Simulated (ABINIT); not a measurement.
Crystal: CsI.

```
CELL_PARAMETERS angstrom
4.56670 0.00000 0.00000
0.00000 4.56670 0.00000
0.00000 0.00000 4.56670
ATOMIC_POSITIONS crystal
Cs 0.00000 0.00000 0.00000
I 0.50000 0.50000 0.50000
```

Base run:

* Program: ABINIT 10.8.3 (patched build)
* Functional: PBEsol
* Potentials or basis: JTH PAW PBE v2.0
* Cutoff: 435 eV
* k mesh: 4 × 4 × 4
* Occupations: fermi-dirac, width 0.05 eV
* Spin: no spin polarisation

Its results: band gap on the k mesh 3.70 eV, indirect (least direct gap 3.79 eV); pressure -0.4 GPa.

Question: The run is repeated on the same cell with these changes: functional from PBEsol to PBE; spin from no spin polarisation to spin-orbit coupling, no magnetisation. What comes out?

Answer: Band gap on the k mesh 3.63 eV, direct; pressure 0.8 GPa.

Several settings changed at once, so the effect can't be laid on one alone.

Caveats: the PAW data sets were made with another functional, which shifts forces and pressure a little (some runs); spin-orbit coupling is left out, which moves the levels of the heavy elements (some runs).

A k mesh can miss the band edges.

Wall time of the runs with 2 atoms in the input: PBEsol single point, 8.2 s on one thread of Arm Neoverse V2; PBE single point with spin-orbit coupling, 47 s on one thread of Intel Xeon Platinum 8259CL (Skylake/Cascade Lake). Launch command: `abinit run.abi > log 2>&1`. Each time covers all that its run computed. The hosts were shared, so the times are rough.
